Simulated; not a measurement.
# BiBrO: the band gap up the ladder of functionals

The task here is to estimate one member of a computed series from the others.

Program: an electronic-structure code. PAW datasets, plane waves. The values are computed, spin-unpolarised, and not measurements.

### Starting point

The cell was relaxed beforehand with r2SCAN+rVV10.

The symmetry is P4/nmm (No. 129, tetragonal); a = 3.919 Å, c = 8.159 Å in the conventional setting, 20.89 Å³ an atom. Around Bi lie 4 O at 2.32 Å and 4 Br at 3.18 Å; around Br lie 4 Bi at 3.18 Å and 4 O at 3.41 Å; around O lie 4 Bi at 2.32 Å and 4 Br at 3.41 Å.

Coordinates:

```
Bi Br O
1.0
     3.91936    0.00000    0.00000
     0.00000    3.91936    0.00000
     0.00000    0.00000    8.15856
Bi Br O
2 2 2
Direct
  0.00000 0.50000 0.15254
  0.50000 0.00000 0.84746
  0.00000 0.50000 0.65757
  0.50000 0.00000 0.34243
  0.00000 0.00000 0.00000
  0.50000 0.50000 0.00000
```

Set-up of the first run:

Input file input.yaml:

```yaml
crystal:
  lattice:
    - [3.919363422, 0.0, 0.0]
    - [0.0, 3.919363422, 0.0]
    - [0.0, 0.0, 8.1585552492]
  atoms:
    - { symbol: Bi, position: [0.0, 0.5, 0.1525373243] }
    - { symbol: Bi, position: [0.5, 0.0, 0.8474626757] }
    - { symbol: Br, position: [0.0, 0.5, 0.6575650718] }
    - { symbol: Br, position: [0.5, 0.0, 0.3424349282] }
    - { symbol: O, position: [0.0, 0.0, 0.0] }
    - { symbol: O, position: [0.5, 0.5, 0.0] }
kpoints:
  mp_grid: { grid: [6, 6, 4] }
  band_path:
    path:
      - [[0.0, 0.0, 0.0], [1.280767266156e-51, 0.5, 0.0], [0.5, 0.5, 0.0], [0.0, 0.0, 0.0], [0.0, 0.0, 0.5], [1.280767266156e-51, 0.5, 0.5], [0.5, 0.5, 0.5], [0.0, 0.0, 0.5]]
      - [[1.280767266156e-51, 0.5, 0.0], [1.280767266156e-51, 0.5, 0.5]]
      - [[0.5, 0.5, 0.0], [0.5, 0.5, 0.5]]
    npoints: 10
hamiltonian:
  xc: pbe
scf:
  occupations: { method: fermi_dirac, width: 0.02 }
  n_extra_bands: 5
output:
  forces: true
  stress: true
  eigenvalues: true
  write_density: true
  write_potential: true
  elf: true
  volumetric_format: npy
```

Started as:

```
dft run input.yaml --threads 2 --pin off --max-ram 29491MiB --backend cpu --events-out ev --progress --plain --runs-dir out
```

Steps of the session up to this table: PBE band path; r2SCAN; HSE06 at the same geometry; Single point with PBE+SOC; PBE0 at the same geometry; LDA; DDH-PBE0 at the same geometry; Single point with r2SCAN0.

One of the session's tables, all rows but one given; the rest of the session is left out.

| level | gap (eV) |
| --- | --- |
| PBE | 2.17 |
| r2SCAN | 2.55 |
| HSE06 | 3.04 |
| PBE+SOC | 1.85 |
| PBE0 | 3.72 |
| LDA | 2.04 |
| DDH-PBE0 | ? |
| r2SCAN0 | 3.99 |

Estimate the missing values for DDH-PBE0.

**Answer.** gap (eV): 3.09. In the column «gap (eV)» it lies between HSE06 (3.04) and PBE0 (3.72).

Meshes: PBE 6×6×4, r2SCAN 6×6×4, HSE06 4×4×2, PBE+SOC 6×6×4, PBE0 4×4×2, LDA 6×6×4, DDH-PBE0 4×4×2, r2SCAN0 4×4×2

What this shows: PBE+SOC gives the least gap, 1.85 eV, and r2SCAN0 the largest, 3.99 eV. PBE reaches 71 % of the HSE06 value, and r2SCAN 84 %. PBE0 lies 0.67 eV above HSE06, which differs from it by screening the long-range exchange.

To keep in mind: Warnings in the runs' records: stress exchange threshold loose, stress scf threshold loose.

Cost: 8 timed runs behind this (inputs of 6 atoms) needed 3.1 to 71 s of wall time each (median 18 s), on 2 threads of AMD EPYC 7R13 (Zen 3), plus one NVIDIA H100 GPU for 5 of the runs. For example: LDA single point, 3.1 s on 2 threads; PBE band structure, 5.8 s on 2 threads; r2SCAN single point, 7.1 s on 2 threads; PBE0 single point, 26 s on one NVIDIA H100 GPU, with 2 threads; HSE06 single point, 34 s on one NVIDIA H100 GPU, with 2 threads; r2SCAN0 single point, 36 s on one NVIDIA H100 GPU, with 2 threads. This isn't a like-for-like benchmark. The hosts were shared with other jobs. The program was a development build.
